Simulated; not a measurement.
The system is InTe.

```
CELL_PARAMETERS angstrom
3.88236 0.00000 0.00000
0.00000 3.88236 0.00000
0.00000 0.00000 3.88236
ATOMIC_POSITIONS crystal
Te 0.50000 0.50000 0.50000
In 0.00000 0.00000 0.00000
```

The cell comes from a database or a generator and needn't be the stable form of this composition.

A run of the program on this cell left the log below. Logs are shortened: lines on timing, memory, paths and dates and some standing lists are left out, and cuts for length are marked.

```text
Warning: output.stress: scf.convergence.dr2_threshold = 1e-7 eV (the SCF's general default) is looser than the 2e-10 eV advised for a printed stress (1e-10 eV for each atom of the cell: 2). What an SCF threshold leaves in a stress goes as its square root, and in the free energy as the threshold itself, and one threshold admits the most on a small cell: of the crystals measured, under no hybrid functional and no lock of the moments, on runs that ended without the residual-converged pass, on stresses that held no estimate of that error, the worst erred by over 100 MPa in a component at 1e-7 eV an atom and by under 5 at 1e-10. Set scf.convergence.dr2_threshold to 2e-10 eV or tighter. The threshold is an SCF's pass mark: one that does not reach it within its budget of iterations ends unconverged, or closes short of it on a stop that the run arms, and scf.convergence.dr2_threshold's page says what that costs each kind of run
Warning: output.stress: scf.exx.energy_threshold = 1e-6 eV is looser than the 2e-8 eV advised for a stress under a hybrid functional (1e-8 eV for each atom of the cell: 2). Every SCF of the exchange loop can meet its threshold on dr2 while the loop round them stops early: no threshold on dr2 bounds what that leaves in the stress. Set scf.exx.energy_threshold to 2e-8 eV or tighter. The threshold is the loop's pass mark: a loop that does not reach it within its budget of cycles ends unconverged, and scf.exx.energy_threshold's page has the law
scf.n_extra_bands = 6 over 15 filled bands (N_el = 29.0): the run solves 21 bands
GPUs: using 1 of 1 available (devices: 1).
Engine: dft, x86_64-unknown-linux-gnu
Pseudopotentials: kind: paw
Pseudopotential: Te, paw, valence charge 16, recommended cutoff 420 eV (normal), Te.paw
Pseudopotential: In, paw, valence charge 13, recommended cutoff 420 eV (normal), In.paw
Functional definition: unnamed
  parameter a_1 = 0.25
  parameter omega_1 = 0.3/angstrom
  exchange = pbe_x + (-a_1)*pbe_x_sr(omega_1) + a_1*exact_x_sr(omega_1)
  correlation = pbe_c
device memory: the entry about to start is reckoned to put 0.5 GiB on a device that reports 59.1 GiB free (of which the cap on the GPU budget leaves the run 18.0 GiB)
GPU FFT provider: cuFFT
GPU libraries: cuBLAS 13.8.2, cuFFT 12.4.0, cuSOLVER 12.3.4
Crystal: 2 atoms, lattice volume = 58.518 Å³
Basis set: ecut = 420 eV, 1189 PW (Γ), exchange–correlation on 54×54×54 points (8 copies of the dense FFT grid, shifted against one another)
Bands: 21, of which v1, the nominal top of the filled ones, is band 15 counted from 1 (14 counted from 0)
Symmetry: 48 space group operations
Space group: Pm-3m (ITA 221), of the structure as read, at distance tolerance 3.9e-5 Å
k-points: 10 of 64
Non-local potential: Te, projectors of the file, l = 0: 2, l = 1: 2, l = 2: 2, l = 3: 2
Non-local potential: In, projectors of the file, l = 0: 2, l = 1: 2, l = 2: 2, l = 3: 2
PAW form: soft (Blöchl's): semilocal exchange-correlation on the pseudo side does not see the compensation charge
[... 64 lines left out ...]
Internal energy: -12586.080643 eV  (E = F + TS)
E sigma→0 (E₀):  -12586.088844 eV
Entropy (-TS):   -0.016403 eV (-8.202 meV/atom)
Fermi energy:    9.469645 eV
--- Per-component energies (eV) ---
  E_band       = -325.426612
  E_kinetic    = 420.153807
  E_local      = -2221.635269  (includes V_loc(G=0)·N_el)
  E_nonlocal   = 54.831166
  E_hartree    = 1178.361262
  E_xc         = -275.352137
  E_vxc        = -165.527094  (∫ρ·V_xc dr)
  E_exx        = -72.046439  (= α·E_x^exact, valence–valence)
  E_paw        = -8815.769715  (= ΣΔE_a)
  E_vpaw       = -625.878734  (= ΣTr[D̂ρ^β])
  E_aug_tail   = -0.000176  (compensation charges beyond the density's cutoff)
  E_ewald      = -2854.920059
  E_core_change = 0.296916  (= ΣΔE_core)
  E_smearing   = -0.016403  (= −TS)
  E_closure    = -0.000001  (closes the sum)
  Σ components = -12586.097046   (vs F -12586.097046, Δ=-1.82e-12)
--- Forces (eV/Å), atoms counted from 1 ---
  atom   1  Te     0.00000000     0.00000000     0.00000000
  atom   2  In     0.00000000     0.00000000    -0.00000000
  max |Σ_I F_I| component: 1.34e-29 eV/Å
--- Stress (GPa, compression-positive) ---
       -0.814688       0.000000       0.000000
        0.000000      -0.814688       0.000000
        0.000000       0.000000      -0.814688
  P = ⅓ Tr σ = -0.8147 GPa (-8.147 kbar)
--- Band table (eV; the first three rows and the last of 10) ---
  k-point 0: bands = ["-29.6811", "-29.6811", "-29.6764", "-29.6764", "-29.6764", "-6.8540", "-6.8540", "-6.7709", "-6.7709", "-6.7709", "-3.8412", "6.1174", "7.8996", "7.8996", "7.8996", "13.9112", "13.9112", "17.2881", "17.2881", "17.2881", "21.9957"]
  k-point 1: bands = ["-29.6810", "-29.6779", "-29.6773", "-29.6773", "-29.6763", "-6.8513", "-6.8150", "-6.7887", "-6.7887", "-6.7697", "-3.3830", "3.7622", "8.4568", "8.4568", "9.0843", "14.2255", "14.4210", "15.3808", "15.3808", "17.5283", "19.2732"]
  k-point 2: bands = ["-29.6810", "-29.6782", "-29.6782", "-29.6761", "-29.6747", "-6.8485", "-6.8063", "-6.8063", "-6.7764", "-6.7685", "-2.7432", "2.0279", "9.2536", "9.2536", "11.1489", "11.1951", "13.6375", "13.6375", "15.4234", "17.1366", "22.7837"]
  k-point 9: bands = ["-29.6795", "-29.6795", "-29.6795", "-29.6714", "-29.6714", "-6.8479", "-6.8479", "-6.8479", "-6.7220", "-6.7220", "-1.2767", "6.4364", "6.4364", "6.4364", "7.0219", "9.4578", "9.4578", "9.4578", "24.9722", "24.9722", "24.9722"]
```

Question: What input gives this log?

Answer: Band structure with HSE03, no spin polarisation. The files as run (others can give the same):

input
```
crystal:
  lattice:
    - [3.882356, 0.0, 0.0]
    - [0.0, 3.882356, 0.0]
    - [0.0, 0.0, 3.882356]
  atoms:
    - { symbol: Te, position: [0.5, 0.5, 0.5] }
    - { symbol: In, position: [0.0, 0.0, 0.0] }
hamiltonian:
  xc: { exchange: pbe, correlation: pbe, exx: { coeff: 0.25, omega: 0.3 } }
  pseudopotentials: { kind: paw }
kpoints:
  mp_grid: { grid: [4, 4, 4] }
  band_path:
    path:
      - [[0.0, 0.0, 0.0], [0.0, 0.5, 0.0], [0.5, 0.5, 0.0], [0.0, 0.0, 0.0], [0.5, 0.5, 0.5], [0.0, 0.5, 0.0]]
      - [[0.5, 0.5, 0.0], [0.5, 0.5, 0.5]]
    npoints: 4
scf:
  occupations: { method: fermi_dirac, width: 0.05 }
  n_extra_bands: 6
output:
  forces: true
  stress: true
  eigenvalues: true
  fatbands: false
  write_density: true
  write_potential: true
  elf: true
  volumetric_format: npy
```

Caveat: the k mesh is coarse (spacing up to 0.40 Å⁻¹), so the values aren't converged, least of all with exact exchange; spin-orbit coupling is left out, which moves the levels of the heavy elements; the PAW data sets come from PBE, with cores solved anew for the run's functional, which leaves a small shift of forces and pressure; the thresholds are loose for stress.

Time and hardware: the HSE03 band structure behind this (2 atoms in its input) needed 37 s of wall time on one NVIDIA H100 GPU, with 2 threads of AMD EPYC 7R13 (Zen 3). The host was shared with other jobs. The program was a development build.
